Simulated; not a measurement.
## CaPd: course of a relaxation

These are results of DFT PBEsol, scalar-relativistic, plane waves, PAW, not measurements. (420 eV cutoff, 12×12×12 k-mesh, Gaussian smearing of 0.10 eV, no spin polarisation)

What was changed in BePd: Be → Ca on all its sites, cell and atoms relaxed.

Command:

```bash
dft run input.yaml --threads 1 --pin off --max-ram 2560MiB --backend cpu --events-out ev --progress --plain --runs-dir out
```

Input:

```yaml
crystal:
  lattice:
    - [3.4099663862, 0.0, 0.0]
    - [0.0, 3.4099663862, 0.0]
    - [0.0, 0.0, 3.4099663862]
  atoms:
    - { symbol: Ca, position: [0.0, 0.0, 0.0] }
    - { symbol: Pd, position: [0.5, 0.5, 0.5] }
basis:
  ecutwfc: 420
kpoints:
  mp_grid: { grid: [12, 12, 12] }
hamiltonian:
  xc: pbesol
scf:
  occupations: { method: gaussian, width: 0.1 }
output:
  forces: true
  stress: true
  eigenvalues: true
relax:
  adjacent_minimum: "off"
  f_tol: 0.01
  max_steps: 60
  cell: { stress_tol: 0.1 }
```

F is the free energy. Steps run on the plane waves of an earlier cell, but the last one, and at times one on the way, on a freshly chosen basis, so a repeated geometry can differ a little in energy.

Steps:

```
step F − F(1) (eV) largest force component (eV/Å) V (Å³/atom) P (GPa)
   1         0.0000                           0.000       19.825     3.64
   2        -0.0162                           0.000       21.437    -1.64
   3        -0.0223                           0.000       20.909    -0.14
   4        -0.0223                           0.000       20.861     0.01
   5        -0.0225                           0.000       20.861     0.00
```

Relaxed structure:

```xyz
2
Lattice="3.4683 0.0000 0.0000 0.0000 3.4683 0.0000 0.0000 0.0000 3.4683" Properties=species:S:1:pos:R:3 pbc="T T T"
Ca    0.0000    0.0000    0.0000
Pd    1.7342    1.7342    1.7342
```

Symmetry: Pm-3m, No. 221, cubic system. Conventional cell: a = 3.468 Å, b = 3.468 Å, c = 3.468 Å, α = 90.00°, β = 90.00°, γ = 90.00°. Ca (site symmetry m-3m) is surrounded by 8 Pd at 3.00 Å. Pd (site symmetry m-3m) has 8 Ca at 3.00 Å as nearest neighbours.

The run converged. Time: 19 s on 1 thread of Arm Neoverse V1 (shared host), peak memory 0.34 GiB.